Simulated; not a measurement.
A sound run on MnRh (P4/mmm), parallel moments (DFT, PBE, PAW with the program's default frozen-core files, scalar-relativistic):

```yaml
crystal:
  lattice:
    - [2.7789296501, -2.7789296501, 0.0]
    - [2.7789296501, 2.7789296501, 0.0]
    - [2.7789296501, 0.0, 3.56]
  atoms:
    - { symbol: Mn, position: [0.0, 0.0, 0.0], spin: 4.0 }
    - { symbol: Mn, position: [0.5, 0.5, 0.0], spin: 4.0 }
    - { symbol: Rh, position: [0.75, 0.25, 0.5] }
    - { symbol: Rh, position: [0.25, 0.75, 0.5] }
magnetization:
  spin_polarized: true
kpoints:
  mp_grid: { grid: [9, 9, 9] }
scf:
  occupations: { method: fermi_dirac, width: 0.05 }
  lower_state_search: "off"
hamiltonian:
  xc: pbe
  pseudopotentials: { kind: paw }
output:
  forces: true
  stress: true
  eigenvalues: true
  populations: true
  write_density: true
  write_potential: true
  elf: true
  volumetric_format: npy
```

It converged in 15 iterations. Site moments (μB): Mn1 3.22, Mn2 3.22, Rh3 0.09, Rh4 0.09. Cell moment 6.76 μB. Pressure 0.29 GPa.

The input is then changed, output keys apart:

```diff
+  max_iter: 3
```

Problem. How does the run end?

Solution. The run ended without an accepted result. The fault put in on purpose is too few SCF iterations; the log may name another complaint first.
```
Engine: dft
Pseudopotentials: kind: paw
Pseudopotential: Mn, paw, valence charge 15, recommended cutoff 420 eV (normal), Mn.paw
Pseudopotential: Rh, paw, valence charge 17, recommended cutoff 420 eV (normal), Rh.paw
Functional definition: PBE
  parameter kappa = 0.804
  parameter beta = 0.06672455060314922
  exchange = pbe_x(kappa = kappa, mu = beta*pi^2/3)
  correlation = pbe_c(beta = beta)
Crystal: 4 atoms, lattice volume = 54.984 Å³
Basis set: ecut = 420 eV, 1079 PW (Γ), exchange–correlation on 54×54×64 points (8 copies of the dense FFT grid, shifted against one another)
Bands: 44, of which v1, the nominal top of the filled ones, is band 32 counted from 1 (31 counted from 0)
Symmetry: 32 space group operations
Space group: P4/mmm (ITA 123), of the structure as read, at distance tolerance 3.8e-5 Å
Magnetic group: BNS 123.339 (UNI 999), of the structure as read, at distance tolerance 3.8e-5 Å
k-points: 75 of 729
Non-local potential: Mn, projectors of the file, l = 0: 3, l = 1: 2, l = 2: 3, l = 3: 1
Non-local potential: Rh, projectors of the file, l = 0: 3, l = 1: 2, l = 2: 2, l = 3: 1
PAW form: soft (Blöchl's): semilocal exchange-correlation on the pseudo side does not see the compensation charge
PAW one-centre angular grid: Mn, 590 points (default); XC on 64 Gauss nodes
PAW one-centre angular grid: Rh, 590 points (default); XC on 64 Gauss nodes
Initial density: superposition of atomic densities (chi_scale 0.1, normalization cell)
Starting moments: Σ|m| = 8 μB on 2 of 4 sites
Initial wavefunctions: pseudopotential atomic-orbital guess
Functional: x = pbe(κ = 0.804, μ = 0.2195149727645171), c = pbe(β = 0.06672455060314922)
SCF iter   1: F=—  HF=-20606.378123 eV  |F-HF|=—  |Δ(HF+E_count)|=         —  Δρ=1.39e-1 (↑8.85e-2 ↓1.39e-1)  dr2=3.42e1  dr2_m=1.64e0  M=5.439 μB ∫|m|=6.168 μB  β_m=0.30  ethr=3.10e-3  ⟨swp⟩=4.9  Hψ=57197  notcnv=0
preconditioner: auto → Kerker (q_TF=auto, 2.798 Å⁻¹)  [metal: Δε(μ)=0.002 eV  Ē_g=7.588 eV  σ=0.050 eV  W_gap=0.01  n_scr=14 (ndim 8)  ℏωp=28.3 eV  f_vac=0.000  D(μ)=5.94/eV (n_scr^D=68)]
spin=Collinear: Kerker preconditioning applied to the charge; magnetization (m = ρ↑ − ρ↓) channel mixes plain (no charge-response kernel on spin).
SCF iter   2: F=—  HF=-20604.374793 eV  |F-HF|=—  |Δ(HF+E_count)|=    2.00e0  Δρ=8.60e-2 (↑8.60e-2 ↓2.91e-2)  dr2=6.13e0  dr2_m=5.35e-1  M=6.923 μB ∫|m|=7.189 μB  β_m=0.30  ethr=3.10e-3  ⟨swp⟩=6.5  Hψ=50063  notcnv=0
SCF iter   3: F=—  HF=-20603.732040 eV  |F-HF|=—  |Δ(HF+E_count)|=   6.43e-1  Δρ=3.15e-2 (↑3.15e-2 ↓2.16e-2)  dr2=4.84e-1  dr2_m=2.15e-1  M=6.943 μB ∫|m|=7.276 μB  β_m=0.30  ethr=3.10e-3  ⟨swp⟩=6.1  Hψ=46515  notcnv=0
Error: did not converge after 3 iterations: dr2 = 4.84e-1 (threshold 1.00e-7), under the density mixer `msr1`, which `scf.mixing.algorithm: auto` chose by the deck's other keys (type `scf.mixing.algorithm: msr1` to keep it); raise `scf.max_iter`, which need not help a stalled SCF, or adjust the mixing (`scf.mixing`) or, under a smearing, its width (`scf.occupations.width`, in either direction: ano …
```

Timing: of two timed runs behind this (inputs of 4 atoms; 1 unconverged or failed), the shorter lasted 5.4 s of wall time and the longer 19 s, on 2 threads of Intel Xeon Platinum 8488C (Sapphire Rapids). Launch command: `dft run input.yaml --threads 2 --pin off --max-ram 6144MiB --backend cpu --events-out ev --progress --plain --runs-dir out`. The hosts were shared with other jobs. The program was a development build.
